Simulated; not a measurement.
**SnS (Fm-3m) at 2 levels of theory**

One geometry, relaxed with PBE; plane waves with PAW potentials, scalar-relativistic. No spin polarisation. Gaps are the least over mesh and band path; pressure is positive in compression.

```
CELL_PARAMETERS angstrom
0.00000 2.92515 2.92515
2.92515 0.00000 2.92515
2.92515 2.92515 0.00000
ATOMIC_POSITIONS crystal
Sn 0.50000 0.50000 0.50000
S 0.00000 0.00000 0.00000
```

```json
{"level": "PBE", "cutoff (eV)": "420", "k mesh": "10×10×10", "gap (eV)": "0.17", "pressure (GPa)": "0.0"}
```

Question: What comes out on the same cell with r2SCAN?

Answer:
```tsv
level	cutoff (eV)	k mesh	gap (eV)	pressure (GPa)
r2SCAN	500	10×10×10	0.16	-1.1
```

Another cell of SnS relaxed alike, in Pnma, lies 44 meV/atom lower, so this cell isn't the stable form at this level.

It was relaxed from a cell as deposited in COD.

Cost: 4 of the runs behind this (inputs of 2 to 8 atoms) needed 6.8 s to 6.5 min of wall time each, on one thread of Arm Neoverse V1. The hosts were shared, and the program was a development build.
